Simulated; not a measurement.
# AlN: Fe on an Al site

Level of theory: DFT PBE, scalar-relativistic, plane waves, PAW. Run with 420 eV cutoff, 2×2×2 k-mesh, Gaussian smearing of 0.01 eV, collinear spin.

Host crystal, relaxed:

```
Al N
1.0
     3.13021    0.00000    0.00000
    -1.56510    2.71084    0.00000
     0.00000    0.00000    5.01804
Al N
2 2
Direct
  0.66667 0.33333 0.49923
  0.33333 0.66667 0.99923
  0.66667 0.33333 0.88077
  0.33333 0.66667 0.38077
```

Supercell of 16 atoms, rows in host cell vectors: 0 0 1; 2 0 0; 0 2 0. Atoms relax at the host's cell from a start displaced at random by 0.06 Å near the defect, so other minima may exist. The cell is small, so energies carry finite-size errors of tenths of an eV. The host's Kohn–Sham gap is 4.03 eV.

Defect: Fe on an Al site, charge 0.

Command:

```bash
dft run input.yaml --threads 4 --pin off --max-ram 8192MiB --backend cpu --events-out ev --progress --plain --runs-dir out
```

The input:

```yaml
crystal:
  lattice:
    - [0.0, 0.0, 5.0180433215]
    - [6.2604168406, 0.0, 0.0]
    - [-3.1302084203, 5.4216800223, 0.0]
  atoms:
    - { symbol: Fe, position: [0.5152845819, 0.3371130633, 0.1532187819], spin: 4.0 }
    - { symbol: Al, position: [0.4992342258, 0.3333333333, 0.6666666667] }
    - { symbol: Al, position: [0.4992342258, 0.8333333333, 0.1666666667] }
    - { symbol: Al, position: [0.4992342258, 0.8333333333, 0.6666666667] }
    - { symbol: Al, position: [0.9992342258, 0.1666666667, 0.3333333333] }
    - { symbol: Al, position: [0.9992342258, 0.1666666667, 0.8333333333] }
    - { symbol: Al, position: [0.9992342258, 0.6666666667, 0.3333333333] }
    - { symbol: Al, position: [0.9992342258, 0.6666666667, 0.8333333333] }
    - { symbol: "N", position: [0.8864148724, 0.3575489685, 0.1600507515] }
    - { symbol: "N", position: [0.8807657742, 0.3333333333, 0.6666666667] }
    - { symbol: "N", position: [0.8807657742, 0.8333333333, 0.1666666667] }
    - { symbol: "N", position: [0.8807657742, 0.8333333333, 0.6666666667] }
    - { symbol: "N", position: [0.3624153387, 0.154534167, 0.3416681244] }
    - { symbol: "N", position: [0.3711168115, 0.1660505441, 0.8320028121] }
    - { symbol: "N", position: [0.3836645873, 0.6674292141, 0.3257922109] }
    - { symbol: "N", position: [0.3807657742, 0.6666666667, 0.8333333333] }
  host:
    lattice:
      - [3.1302084203, 0.0, 0.0]
      - [-1.5651042102, 2.7108400111, 0.0]
      - [0.0, 0.0, 5.0180433215]
    atoms:
      - { symbol: Al, position: [0.6666666667, 0.3333333333, 0.4992342258] }
      - { symbol: Al, position: [0.3333333333, 0.6666666667, 0.9992342258] }
      - { symbol: "N", position: [0.6666666667, 0.3333333333, 0.8807657742] }
      - { symbol: "N", position: [0.3333333333, 0.6666666667, 0.3807657742] }
basis:
  ecutwfc: 420
  xc_grid: 2
kpoints:
  mp_grid: { grid: [2, 2, 2], shift: [0.0, 0.0, 0.0] }
hamiltonian:
  xc: pbe
scf:
  occupations: { method: gaussian, width: 0.01 }
output:
  forces: true
  stress: false
  eigenvalues: true
  populations: true
  charged_corrections:
    defect_position: [0.49923423, 0.33333333, 0.16666667]
    epsilon: [[8.2949, 0.0, 0.0], [0.0, 8.2949, 0.0], [0.0, 0.0, 9.8367]]
magnetization:
  spin_polarized: true
relax:
  adjacent_minimum: "off"
  f_tol: 0.025
  max_steps: 45
```

From the output:

```
Warning: RAYON_NUM_THREADS=4 ignored (pool sized by the plan → 4); use --threads N
Crystal: 16 atoms, lattice volume = 170.322 Å³
Basis set: ecut = 420 eV, 3365 PW (Γ), exchange–correlation on 72×90×90 points (8 copies of the dense FFT grid, shifted against one another)
Bands: 57, of which v1, the nominal top of the filled ones, is band 39 counted from 1 (38 counted from 0)
Symmetry: 1 space group operations
Space group: P1 (ITA 1), of the structure as read, at distance tolerance 5.5e-5 Å
k-points: 8
relax step   1: F+E_penalty+E_count = -11332.39833796 eV  Δ(F+E_penalty+E_count) = +0.000e0 eV  max|allowed force component| = 2.982e0 eV/Å  Δτ_max = 0.0000 Å
relax step   2: F+E_penalty+E_count = -11332.79630401 eV  Δ(F+E_penalty+E_count) = -3.980e-1 eV  max|allowed force component| = 1.720e0 eV/Å  Δτ_max = 0.0866 Å
relax step   3: F+E_penalty+E_count = -11333.00170497 eV  Δ(F+E_penalty+E_count) = -2.054e-1 eV  max|allowed force component| = 5.607e-2 eV/Å  Δτ_max = 0.0859 Å
relax step   4: F+E_penalty+E_count = -11333.00170507 eV  Δ(F+E_penalty+E_count) = -9.988e-8 eV  max|allowed force component| = 5.616e-2 eV/Å  Δτ_max = 0.0000 Å
relax step   5: F+E_penalty+E_count = -11333.00247825 eV  Δ(F+E_penalty+E_count) = -7.732e-4 eV  max|allowed force component| = 1.369e-2 eV/Å  Δτ_max = 0.0063 Å
SCF converged after 6 iterations
Free energy (F): -11333.002478 eV
E sigma→0 (E₀):  -11333.002478 eV
Fermi energy:    9.084278 eV
```

The relaxation gained 0.60 eV in 5 steps. It took 22 s on 4 threads of Intel(R) Xeon(R) Processor @ 2.70GHz (shared host), peak memory 0.69 GiB.